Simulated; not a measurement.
The calculation used DFT PBE, scalar-relativistic, plane waves, PAW. All cells share a 420 eV cutoff and Γ-centred k meshes spaced at most about 0.3 Å⁻¹ (about 0.25 or finer for metals, 2π included). No spin polarisation.

Each guess is relaxed in cell and atoms at zero pressure, on a coarse mesh first where it starts far from rest and then on a converged one. The steps can't lower the symmetry of the start, but it can rise. Energies are static (0 K, no zero-point motion).

Two unrelaxed guesses for Te₄Pt₃:

A.

Space group F-43m (No. 216). a = 8.977 Å, b = 8.977 Å, c = 8.977 Å, α = 90.00°, β = 90.00°, γ = 90.00°
```csv
atom,site,symmetry,x,y,z
Te,16e,.3m,0.1061,0.3939,0.1061
Pt,4a,-43m,0.0000,0.0000,0.0000
Pt,4d,-43m,0.2500,0.2500,0.7500
Pt,4c,-43m,0.2500,0.2500,0.2500
```

B.

Space group I4/mmm (No. 139). a = 6.288 Å, b = 6.288 Å, c = 11.218 Å, α = 90.00°, β = 90.00°, γ = 90.00°
```json
{"atom": "Te", "site": "8h", "symmetry": "m.2m", "x": "0.7784", "y": "0.7784", "z": "0.0000"}
{"atom": "Pt", "site": "4e", "symmetry": "4mm", "x": "0.5000", "y": "0.5000", "z": "0.2664"}
{"atom": "Pt", "site": "2b", "symmetry": "4/mmm", "x": "0.5000", "y": "0.5000", "z": "0.0000"}
```

Question: Which guess leads to the lower structure, and by how much?

Answer: B ends lower, by 1.26 eV/atom. A: F-43m at 25.8 Å³/atom → F-43m at 35.9 Å³/atom; B: I4/mmm at 31.7 Å³/atom → I4/mmm at 29.8 Å³/atom. Counting Te atoms around Pt (those within 1.25 times the shortest such distance or 1.15 times the sum of covalent radii; the shortest distance is added where it is long for a bond; a slash parts the counts of unlike sites), the end of A has Pt 4/12 from 4.1 Å/12 from 4.2 Å and the end of B has Pt 4. The end of A holds Te–Te units of three or more atoms (shortest 3.00 Å); in the end of B the shortest Te–Te distance is 3.22 Å, near bonding range too. End of A. Conventional cell: a = 10.013 Å. Te is surrounded by 1 Pt at 2.50 Å, 3 Te at 3.00 Å, 3 Te at 4.08 Å and 6 Pt at 4.11–4.22 Å; Pt on its first site has 12 Te at 4.22 Å and 8 Pt at 4.34 Å (long contacts); Pt on its second site is surrounded by 12 Te at 4.11 Å and 4 Pt at 4.34 Å (long contacts); 1 more site not described. End of B. Conventional cell: a = 7.096 Å, c = 8.281 Å. Te is surrounded by 3 Pt at 2.70–2.74 Å and 2 Te at 3.22 Å; around Pt on a site of symmetry 4mm lie 1 Pt at 2.69 Å, 4 Te at 2.70 Å and 1 Pt at 2.91 Å; Pt on a site of symmetry 4/mmm has 2 Pt at 2.69 Å and 4 Te at 2.74 Å.

Ends held by symmetry can be saddle points. Neither end is the lowest form computed: that has space group R-3m (No. 166), is reached from a cell as deposited in COD and lies 0.55 eV/atom below the better end. Even the lowest of the cells shown lies +0.18 eV/atom against the elements. Spin–orbit coupling, which can matter for Pt and Te, is left out. Some structure types and database cells were kept out of the candidates from the start, so a known form may be missing.
